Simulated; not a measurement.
Method: DFT PBEsol, scalar-relativistic, plane waves, PAW.

Plane waves to 420 eV, a k mesh through Γ of 6×6×6 on the computed 5-atom cell and Gaussian smearing (0.02 eV); no spin polarisation.

```
K Pd C
1.0
     5.11818    0.00000    0.00000
    -2.55909    4.43248    0.00000
     0.00000    0.00000    5.25814
K Pd C
2 1 2
Direct
  0.66667 0.33333 0.72020
  0.33333 0.66667 0.27980
  0.00000 0.00000 0.00000
  0.00000 0.00000 0.62020
  0.00000 0.00000 0.37980
```

(1) Is this geometry at equilibrium? Which atom feels the largest force?

(2) Give all forces and the stress.

Answers

(1) It isn't. Atom 5 (C) feels (0.00, 0.00, -0.60) eV/Å, 0.598 eV/Å in size, and symmetry-related atoms feel the same size.

(2)
| atom | Fx | Fy | Fz |
| --- | --- | --- | --- |
| K1 | 0.000 | 0.000 | 0.008 |
| K2 | 0.000 | 0.000 | -0.008 |
| Pd3 | 0.000 | 0.000 | 0.000 |
| C4 | 0.000 | 0.000 | 0.598 |
| C5 | 0.000 | 0.000 | -0.598 |
Stress (GPa, compression positive):
```
-0.45  0.00  0.00
 0.00 -0.45  0.00
 0.00  0.00 -0.87
```

The PBEsol single point behind this (5 atoms in its input) took 6.9 s of wall time on one thread (processor not recorded). The program was a development build.
